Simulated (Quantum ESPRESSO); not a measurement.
Crystal: SrFeO3.

```
CELL_PARAMETERS angstrom
3.82881 0.00000 0.00000
0.00000 3.82881 0.00000
0.00000 0.00000 3.82881
ATOMIC_POSITIONS crystal
Sr 0.00000 0.00000 0.00000
Fe 0.50000 0.50000 0.50000
O 0.50000 0.50000 0.00000
O 0.50000 0.00000 0.50000
O 0.00000 0.50000 0.50000
```

The cell is a database's computed one.

Base run:

```yaml
Program: Quantum ESPRESSO 7.5
Functional: PBEsol
Potentials_or_basis: GBRV 1.5 PBEsol
Cutoff: 762 eV
Density_cutoff: 6095 eV
k_mesh: 5 × 5 × 5
Occupations: fermi-dirac, width 0.05 eV
Spin: collinear spin, ferromagnetic start
Starting_moments: "[0.0, 3.0, 0.0, 0.0, 0.0] μB"
Hubbard_terms: Fe d U = 2 eV
```

Its results: band gap on the k mesh none (metal or under the smearing width); pressure -2.1 GPa; net moment 3.77 μB per cell; site moments Sr +0.01; Fe +3.06; O +0.12 μB.

Problem. The run is repeated on the same cell with these changes: hubbard terms from Fe d U = 2 eV to Fe d U = 3 eV. What comes out?

Solution. Band gap on the k mesh none (metal or under the smearing width); pressure 0.3 GPa; net moment 4.00 μB per cell; site moments Sr +0.01; Fe +3.29; O +0.11 μB.

Caveats: a cell with one magnetic atom can't hold antiferromagnetic order, which such compounds often take.

Time and hardware: of two timed runs behind this (PBEsol+U single point; inputs of 5 atoms), the shorter needed 81 s of wall time and the longer 86 s, on 2 MPI ranks of AMD EPYC (Zen 3). Launch command: `OMP_NUM_THREADS=1 mpirun -n 2 pw.x -nk 2 -in pw.in > pw.out`. The hosts were shared with other jobs, which can slow a run.
